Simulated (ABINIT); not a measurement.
# AlPt (Pm-3m) in ABINIT: a series of runs

Aim: see how the results for AlPt move with the level of theory and the settings. Levels: PBE, PBEsol. Tasks: single point, relaxation of cell and atoms.

Everything below comes from runs of ABINIT 10.8.3 (patched build). Logs are shortened: lines on timing, memory, paths and dates and some standing lists are left out, and cuts for length are marked. The log counts tension as positive stress, the text compression.

## 1. The structure

Symmetry: Pm-3m, No. 221, cubic system. The conventional cell has a = 3.092 Å, b = 3.092 Å, c = 3.092 Å, α = 90.00°, β = 90.00°, γ = 90.00°. Pt (site symmetry m-3m) has 8 Al at 2.68 Å as nearest neighbours. Al (site symmetry m-3m) is surrounded by 8 Pt at 2.68 Å.

Measurements of this composition are mostly on another form, of space group No. 198.

## 2. Single point, PBE

run.abi reads:

```
pp_dirpath "./"
pseudos "Pt.GGA_PBE-JTH.xml, Al.GGA_PBE-JTH.xml"

acell 3*1.0
rprim
     5.8421752417     0.0000000000     0.0000000000
     0.0000000000     5.8421752417     0.0000000000
     0.0000000000     0.0000000000     5.8421752417
ntypat 2
znucl 78 13
natom 2
typat 1 2
xcart
     1.5457730000     1.5457730000     1.5457730000
     0.0000000000     0.0000000000     0.0000000000 Angstrom

ecut 12.0
pawecutdg 24.0
pawxcdev 0

kptopt 1
ngkpt 7 7 7
nshiftk 1
shiftk 0.0 0.0 0.0

ixc 11

nband 11
occopt 3
tsmear 0.00183747

nstep 100
tolvrs 1.0e-9

iomode 3
prtwf 0
prteig 0
prtebands 0
enunit 1
prtden 1
prtvha 1
prtvclmb 1
prtpot 1
```

Potentials or basis: JTH PAW PBE v2.0.

Run with:

```sh
$ abinit run.abi > log 2>&1
```

run.abo:

```text
.Version 10.8.3 of ABINIT
 Symmetries : space group Pm -3 m (#221); Bravais cP (primitive cubic)
================================================================================
 Values of the parameters that define the memory need of the present run
     intxc =       0    ionmov =       0      iscf =      17    lmnmax =      18
     lnmax =       6     mgfft =      20  mpssoang =       3    mqgrid =    3001
     natom =       2  nloc_mem =       2    nspden =       1   nspinor =       1
    nsppol =       1      nsym =      48    n1xccc =       1    ntypat =       2
    occopt =       3   xclevel =       2
       mpw =         409          nfft =        8000          nkpt =          20
 PAW method is used; the additional fine FFT grid is defined by:
   mgfftf=        27    nfftf =     19683
================================================================================
================================================================================

--------------------------------------------------------------------------------
------------- Echo of variables that govern the present computation ------------
--------------------------------------------------------------------------------
 -outvars: echo values of preprocessed input variables --------
            acell      1.0000000000E+00  1.0000000000E+00  1.0000000000E+00 Bohr
              amu      1.95080000E+02  2.69815390E+01
             ecut      1.20000000E+01 Hartree
           enunit           1
              ixc          11
         kptrlatt        7    0    0      0    7    0      0    0    7
          kptrlen      4.08952267E+01
            natom           2
            nband          11
            ngfft          20      20      20
          ngfftdg          27      27      27
             nkpt          20
            nstep         100
             nsym          48
           ntypat           2
           occopt           3
        pawecutdg      2.40000000E+01 Hartree
         pawxcdev           0
        prtebands           0
           prteig           0
           prtpot           1
         prtvclmb           1
           prtvha           1
            prtwf           0
            rprim      5.8421752417E+00  0.0000000000E+00  0.0000000000E+00
                       0.0000000000E+00  5.8421752417E+00  0.0000000000E+00
                       0.0000000000E+00  0.0000000000E+00  5.8421752417E+00
          spgroup         221
           tolvrs      1.00000000E-09
           tsmear      1.83747000E-03 Hartree
            typat      1  2
           useylm           1
           xangst      1.5457730000E+00  1.5457730000E+00  1.5457730000E+00
                       1.0439875604E-09  1.0439875604E-09  1.0439875604E-09
            xcart      2.9210876228E+00  2.9210876228E+00  2.9210876228E+00
                       1.9728505680E-09  1.9728505680E-09  1.9728505680E-09
             xred      5.0000000034E-01  5.0000000034E-01  5.0000000034E-01
                       3.3769109731E-10  3.3769109731E-10  3.3769109731E-10
            znucl       78.00000   13.00000

================================================================================

 chkinp: Checking input parameters for consistency.

================================================================================
== DATASET  1 ==================================================================

--- !DatasetInfo
iteration_state: {dtset: 1, }
dimensions: {natom: 2, nkpt: 20, mband: 11, nsppol: 1, nspinor: 1, nspden: 1, mpw: 409, }
cutoff_energies: {ecut:  12.0, pawecutdg:  24.0, }
electrons: {nelect:   1.30000000E+01, charge:   0.00000000E+00, occopt:   3.00000000E+00, tsmear:   1.83747000E-03, }
meta: {optdriver: 0, ionmov: 0, optcell: 0, iscf: 17, paral_kgb: 0, }
...

 Exchange-correlation functional for the present dataset will be:
  GGA: Perdew-Burke-Ernzerhof functional - ixc=11
  J.P.Perdew, K.Burke, M.Ernzerhof, PRL 77, 3865 (1996)

 Real(R)+Recip(G) space primitive vectors, cartesian coordinates (Bohr,Bohr^-1):
 R(1)=  5.8421752  0.0000000  0.0000000  G(1)=  0.1711691  0.0000000  0.0000000
 R(2)=  0.0000000  5.8421752  0.0000000  G(2)=  0.0000000  0.1711691  0.0000000
 R(3)=  0.0000000  0.0000000  5.8421752  G(3)=  0.0000000  0.0000000  0.1711691
 Unit cell volume ucvol=  1.9939935E+02 bohr^3
 Angles (23,13,12)=  9.00000000E+01  9.00000000E+01  9.00000000E+01 degrees

 Coarse grid specifications (used for wave-functions):

 getcut: wavevector=  0.0000  0.0000  0.0000  ngfft=  20  20  20
         ecut(hartree)=     12.000   => boxcut(ratio)=   2.19533

 Fine grid specifications (used for densities):

 getcut: wavevector=  0.0000  0.0000  0.0000  ngfft=  27  27  27
         ecut(hartree)=     24.000   => boxcut(ratio)=   2.01803

--- Pseudopotential description ------------------------------------------------
- pspini: atom type   1  psp file is ./Pt.GGA_PBE-JTH.xml
 Pseudopotential format is: paw10
 basis_size (lnmax)=  6 (lmn_size= 18), orbitals=   0   0   1   1   2   2
 Spheres core radius: rc_sph= 2.51621648
 Shapefunction is SIN type: shapef(r)=[sin(pi*r/rshp)/(pi*r/rshp)]**2
 Radius for shape functions =  2.25451594
 Compensation charge density is not taken into account in XC energy/potential

- pspini: atom type   2  psp file is ./Al.GGA_PBE-JTH.xml
 Pseudopotential format is: paw10
 basis_size (lnmax)=  4 (lmn_size=  8), orbitals=   0   0   1   1
 Spheres core radius: rc_sph= 1.90363307
 Shapefunction is SIN type: shapef(r)=[sin(pi*r/rshp)/(pi*r/rshp)]**2
 Radius for shape functions =  1.60786206
 Compensation charge density is not taken into account in XC energy/potential

   3.67127309E+02                                ecore*ucvol(ha*bohr**3)
--------------------------------------------------------------------------------

================================================================================

--- !BeginCycle
iteration_state: {dtset: 1, }
solver: {iscf: 17, nstep: 100, nline: 4, wfoptalg: 10, }
tolerances: {tolvrs: 1.00E-09, }
...

     iter   Etot(hartree)      deltaE(h)  residm     nres2
 ETOT  1  -29.104999609569    -2.910E+01 1.590E-01 5.298E+00
 ETOT  2  -29.265820286381    -1.608E-01 1.557E-02 5.055E+00
 ETOT  3  -29.188361847883     7.746E-02 5.600E-03 3.796E-01
 ETOT  4  -29.193657302320    -5.295E-03 2.825E-03 9.181E-03
 ETOT  5  -29.194189132927    -5.318E-04 1.804E-03 1.934E-02
 ETOT  6  -29.194088919275     1.002E-04 5.324E-04 4.750E-03
 ETOT  7  -29.194081993611     6.926E-06 1.488E-03 2.476E-03
 ETOT  8  -29.194066357741     1.564E-05 1.506E-03 2.499E-04
 ETOT  9  -29.194067352960    -9.952E-07 4.242E-04 2.175E-05
 ETOT 10  -29.194067465254    -1.123E-07 6.941E-04 2.373E-05
 ETOT 11  -29.194067360319     1.049E-07 2.043E-04 6.370E-06
 ETOT 12  -29.194067392058    -3.174E-08 2.868E-04 5.167E-06
 ETOT 13  -29.194067342303     4.976E-08 9.161E-05 1.574E-07
 ETOT 14  -29.194067346932    -4.629E-09 1.207E-04 1.234E-07
 ETOT 15  -29.194067346938    -5.521E-12 4.476E-05 1.131E-07
 ETOT 16  -29.194067345852     1.086E-09 5.188E-05 7.540E-10

 At SCF step   16       nres2   =  7.54E-10 < tolvrs=  1.00E-09 =>converged.

 Cartesian components of stress tensor (hartree/bohr^3)
  sigma(1 1)=  6.99186868E-05  sigma(3 2)=  0.00000000E+00
  sigma(2 2)=  6.99186868E-05  sigma(3 1)=  0.00000000E+00
  sigma(3 3)=  6.99186868E-05  sigma(2 1)=  0.00000000E+00

--- !ResultsGS
iteration_state: {dtset: 1, }
comment   : Summary of ground state results
lattice_vectors:
- [  5.8421752,   0.0000000,   0.0000000, ]
- [  0.0000000,   5.8421752,   0.0000000, ]
- [  0.0000000,   0.0000000,   5.8421752, ]
lattice_lengths: [   5.84218,    5.84218,    5.84218, ]
lattice_angles: [ 90.000,  90.000,  90.000, ] # degrees, (23, 13, 12)
lattice_volume:   1.9939935E+02
convergence: {deltae:  1.086E-09, res2:  7.540E-10, residm:  5.188E-05, diffor: null, }
etotal    :  -2.91940673E+01
entropy   :   0.00000000E+00
fermie    :   3.82725005E-01
cartesian_stress_tensor: # hartree/bohr^3
- [  6.99186868E-05,   0.00000000E+00,   0.00000000E+00, ]
- [  0.00000000E+00,   6.99186868E-05,   0.00000000E+00, ]
- [  0.00000000E+00,   0.00000000E+00,   6.99186868E-05, ]
pressure_GPa:  -2.0571E+00
xred      :
- [  5.0000E-01,   5.0000E-01,   5.0000E-01, Pt]
- [  3.3769E-10,   3.3769E-10,   3.3769E-10, Al]
cartesian_forces: # hartree/bohr
- [ -0.00000000E+00,  -0.00000000E+00,  -0.00000000E+00, ]
- [ -0.00000000E+00,  -0.00000000E+00,  -0.00000000E+00, ]
force_length_stats: {min:   0.00000000E+00, max:   0.00000000E+00, mean:   0.00000000E+00, }
...

 Integrated electronic density in atomic spheres:
 ------------------------------------------------
 Atom  Sphere_radius  Integrated_density
    1        2.51622          8.77386825
    2        1.90363          0.73628698

================================================================================

 ----iterations are completed or convergence reached----

 Mean square residual over all n,k,spin=   39.359E-08; max=  51.884E-06
 reduced coordinates (array xred) for    2 atoms
       0.500000000338      0.500000000338      0.500000000338
       0.000000000338      0.000000000338      0.000000000338
 rms dE/dt=  0.0000E+00; max dE/dt=  0.0000E+00; dE/dt below (all hartree)
    1       0.000000000000      0.000000000000      0.000000000000
    2       0.000000000000      0.000000000000      0.000000000000

 cartesian coordinates (angstrom) at end:
    1      1.54577300000000     1.54577300000000     1.54577300000000
    2      0.00000000104399     0.00000000104399     0.00000000104399

 cartesian forces (hartree/bohr) at end:
    1     -0.00000000000000    -0.00000000000000    -0.00000000000000
    2     -0.00000000000000    -0.00000000000000    -0.00000000000000
 frms,max,avg= 0.0000000E+00 0.0000000E+00   0.000E+00  0.000E+00  0.000E+00 h/b

 cartesian forces (eV/Angstrom) at end:
    1     -0.00000000000000    -0.00000000000000    -0.00000000000000
    2     -0.00000000000000    -0.00000000000000    -0.00000000000000
 frms,max,avg= 0.0000000E+00 0.0000000E+00   0.000E+00  0.000E+00  0.000E+00 e/A
 length scales=  1.000000000000  1.000000000000  1.000000000000 bohr
              =  0.529177210544  0.529177210544  0.529177210544 angstroms
 Fermi (or HOMO) energy (eV) =  10.41448   Average Vxc (eV)= -11.36870
 Eigenvalues (   eV  ) for nkpt=  20  k points:
 kpt#   1, nband= 11, wtk=  0.00292, kpt=  0.0000  0.0000  0.0000 (reduced coord)
  -1.33083    4.66639    4.66639    7.60960    7.60960    7.60960   14.11922   14.11922
  14.11922   19.30066   19.30765
 prteigrs : prtvol=0 or 1, do not print more k-points.

--- !EnergyTerms
iteration_state     : {dtset: 1, }
comment             : Components of total free energy in Hartree
kinetic             :  8.69253409157988E+00
hartree             :  4.17063338466987E+00
xc                  : -3.95275535535298E+00
Ewald energy        : -3.05863457256622E+01
psp_core            :  1.84116602277646E+00
local_psp           : -1.27590583411108E+01
PAW spherical_terms :  3.39989615972953E+00
internal            : -2.91939297633703E+01
'-kT*entropy'       : -1.35579239348257E-04
total_energy        : -2.91940653426096E+01
total_energy_eV     : -7.94410988128158E+02
...

--- !EnergyTermsDC
iteration_state     : {dtset: 1, }
comment             : '"Double-counting" decomposition of free energy'
band_energy         :  2.74039724951458E+00
Ewald energy        : -3.05863457256622E+01
psp_core            :  1.84116602277646E+00
xc_dc               : -3.67215100640139E+00
PAW spherical_terms :  4.83001693160208E-01
internal            : -2.91939317666124E+01
'-kT*entropy'       : -1.35579239348257E-04
total_energy_dc     : -2.91940673458517E+01
total_energy_dc_eV  : -7.94411042639153E+02
...

--- !EnergyTermsWithPAWCore
iteration_state     : {dtset: 1, }
comment             : 'Components of total free energy, including PAW core contributions'
Total energy        : -1.86566289675610E+04
Total energy DC     : -1.86566289695642E+04
Total energy (eV)   : -5.07672736884259E+05
Total energy DC (eV): -5.07672736938770E+05
...

 Cartesian components of stress tensor (hartree/bohr^3)
  sigma(1 1)=  6.99186868E-05  sigma(3 2)=  0.00000000E+00
  sigma(2 2)=  6.99186868E-05  sigma(3 1)=  0.00000000E+00
  sigma(3 3)=  6.99186868E-05  sigma(2 1)=  0.00000000E+00

-Cartesian components of stress tensor (GPa)         [Pressure= -2.0571E+00 GPa]
- sigma(1 1)=  2.05707878E+00  sigma(3 2)=  0.00000000E+00
- sigma(2 2)=  2.05707878E+00  sigma(3 1)=  0.00000000E+00
- sigma(3 3)=  2.05707878E+00  sigma(2 1)=  0.00000000E+00

== END DATASET(S) ==============================================================
================================================================================

 -outvars: echo values of variables after computation  --------
            acell      1.0000000000E+00  1.0000000000E+00  1.0000000000E+00 Bohr
           etotal     -2.9194067346E+01
            fcart     -0.0000000000E+00 -0.0000000000E+00 -0.0000000000E+00
                      -0.0000000000E+00 -0.0000000000E+00 -0.0000000000E+00
            rprim      5.8421752417E+00  0.0000000000E+00  0.0000000000E+00
                       0.0000000000E+00  5.8421752417E+00  0.0000000000E+00
                       0.0000000000E+00  0.0000000000E+00  5.8421752417E+00
           strten      6.9918686762E-05  6.9918686762E-05  6.9918686762E-05
                       0.0000000000E+00  0.0000000000E+00  0.0000000000E+00
           xangst      1.5457730000E+00  1.5457730000E+00  1.5457730000E+00
                       1.0439875604E-09  1.0439875604E-09  1.0439875604E-09
             xred      5.0000000034E-01  5.0000000034E-01  5.0000000034E-01
                       3.3769109731E-10  3.3769109731E-10  3.3769109731E-10
 Calculation completed.
```

It took 4.4 s on 1 thread of AMD EPYC 9R45 (Zen 5), shared host; peak memory 0.09 GiB.

Results:

```
Free energy                                           : -794.4110 eV
Band gap on the k mesh                                : none (metal or under the smearing width)
Valence electrons inside the program's atomic spheres : Pt 8.77; Al 0.74
```

Caveat: the cutoff is too short for stress, so the log's stress isn't used. Spin-orbit coupling is left out, which matters for the levels of Pt.

[end of part 1 of 2]
